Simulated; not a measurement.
## Gradients around a point defect in WO3 with Sb replacing W

Defect: Sb replacing W, cell charge -1, 32 atoms; a supercell of WO3 (space group P4/nmm) built from an entry of the Crystallography Open Database (COD), with the ions relaxed around the defect (PBE).

Space group I4mm (No. 107); a = 10.6062, c = 7.8696 Å.

```csv
site,Wyckoff,site symmetry,x,y,z
Sb,2a,4mm,0.5000,0.5000,0.2649
W2,2a,4mm,0.0000,0.0000,0.2631
W3,4b,2mm.,0.5000,0.0000,0.2852
W5,8c,..m,0.2497,0.2497,0.7179
O9,16e,1,0.3762,0.1252,0.7515
O11,8c,..m,0.8734,0.1266,0.2549
O12,8c,..m,0.3722,0.6278,0.2476
O25,2a,4mm,0.5000,0.5000,0.5153
O26,2a,4mm,0.5000,0.5000,0.9981
O27,4b,2mm.,0.5000,0.0000,0.5089
O29,8c,..m,0.2525,0.2525,0.4943
```

One atom of each set is listed; the run and its k-mesh use a cell of 32 atoms with edges of 8.47, 8.47, 8.47 Å.

All values are calculated (DFT, PBE, plane waves and PAW, scalar-relativistic, 420 eV cutoff, Γ-centred 3×3×3 k-points, Fermi–Dirac smearing 0.01 eV, cell charge -1), not measured.

Conventions: |V_zz| ≥ |V_yy| ≥ |V_xx|, η = (V_xx − V_yy)/V_zz, C_Q = eQV_zz/h.

Moments used: Q(121Sb) = -543.0 mb; Q(17O) = -25.58 mb. A dash for C_Q marks nuclei without such a moment.

Problem. List the sites by distance from the defect with their parameters.

Solution. The run is not spin-polarised.

| site | atoms alike | distance (Å) | V_zz (10²¹ V/m²) | η | C_Q (MHz) |
| --- | --- | --- | --- | --- | --- |
| Sb | 1 | 0.00 | 7.99 | 0.00 | -105 |
| O12 | 4 | 1.92 | 9.19 | 0.16 | -5.68 |
| O25 | 1 | 1.97 | 10.75 | 0.00 | -6.65 |
| O26 | 1 | 2.10 | 6.93 | 0.00 | -4.28 |
| W5 | 4 | 3.76 | 21.3 | 0.88 | – |
| W2 | 1 | 3.92 | 1.19 | 0.00 | – |
| W3 | 2 | 5.31 | 22.4 | 0.12 | – |
| O27 | 2 | 5.64 | 2.02 | 0.05 | -1.25 |

The nearest sites are listed, then the nearest (where missing) and the farthest of each element: 8 of 11 sites, with |V_zz| up to 4.97 on the others.

In the pure host the sites of O and W aren't cubic and carry a gradient already, which isn't given here, so their values aren't the defect's effect alone.

The impurity has 6 O at 1.92–2.10 Å.

The defect repeats with the cell of 32 atoms, so it feels its images. W2, W3 and O27 lie about as near to a second image as to the first, so V_zz and η there (zeros too) aren't those beside a lone defect. The relaxation keeps the site symmetry 4mm of the start, so the impurity can move only along its axis; a start off the site could end lower. A uniform background compensates the cell's charge. Without spin–orbit coupling the gradients at and beside W can be off by some per cent, at some sites by more. With these PAW files V_zz is typically within 2 to 3 % of all-electron values, but misses above 10 % occur on Sb. The cell keeps the host's lattice, and with the defect in it the PBE pressure is 6 GPa (in a charged cell this depends on the convention for the mean potential). Where η is near 1 the sign of V_zz means little.

The relaxation (9 steps) took 1.8 min of wall time (1.8 min of CPU time) and 1.1 GiB at its peak, on 1 thread of AMD EPYC 9B45 (Zen 5) (x86_64; 8 cores open to the job, memory cap 3.0 GiB, no GPU), a shared host with a load of 0.2 a core.
